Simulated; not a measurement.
Convergence of TlF

```yaml
crystal:
  lattice:
    - [-1.88550, 1.88550, 3.05750]
    - [1.88550, -1.88550, 3.05750]
    - [1.88550, 1.88550, -3.05750]
  atoms:
    - { symbol: Tl, position: [0.00000, 0.00000, 0.00000] }
    - { symbol: F, position: [0.50000, 0.50000, 0.00000] }
```

Atom numbers follow the list: Tl1, F2.

The geometry is COD entry 1542071, unchecked; take it as a test cell.

No spin–orbit coupling, which matters for the heavy atoms here.

These are results of an electronic-structure code, DFT, PBE, all-electron LAPW, scalar-relativistic, not measurements.

The runs use a Γ-centred 10×10×10 k mesh, Fermi–Dirac smearing of 0.02 eV, basis error target 0.25 meV/atom, no spin polarisation. One setting is then changed at a time.

```json
{"k mesh": "10×10×10 (base)", "free energy less the base's (meV/atom)": "0.0", "P (GPa)": "3.41", "gap on the mesh (eV)": "1.969", "cutoff chosen (eV)": "277"}
{"k mesh": "3×3×3", "free energy less the base's (meV/atom)": "-14.0", "P (GPa)": "3.11", "gap on the mesh (eV)": "4.198", "cutoff chosen (eV)": "277"}
{"k mesh": "5×5×5", "free energy less the base's (meV/atom)": "-0.5", "P (GPa)": "3.40", "gap on the mesh (eV)": "2.947", "cutoff chosen (eV)": "277"}
{"k mesh": "8×8×8", "free energy less the base's (meV/atom)": "0.0", "P (GPa)": "3.41", "gap on the mesh (eV)": "1.969", "cutoff chosen (eV)": "277"}
{"k mesh": "14×14×14", "free energy less the base's (meV/atom)": "0.0", "P (GPa)": "3.41", "gap on the mesh (eV)": "1.969", "cutoff chosen (eV)": "277"}
```

Run times: 5 timed runs behind this (inputs of 2 atoms) needed 5.4 to 97 s of wall time each (median 25 s), on one thread of Arm Neoverse V1 or Intel Xeon 6975P-C (Granite Rapids). Launch command: `dft run input.yaml --threads 1 --pin off --max-ram 2048MiB --backend cpu --events-out ev --progress --plain --runs-dir out`. The hosts were shared, so the times are rough. The program was a development build.
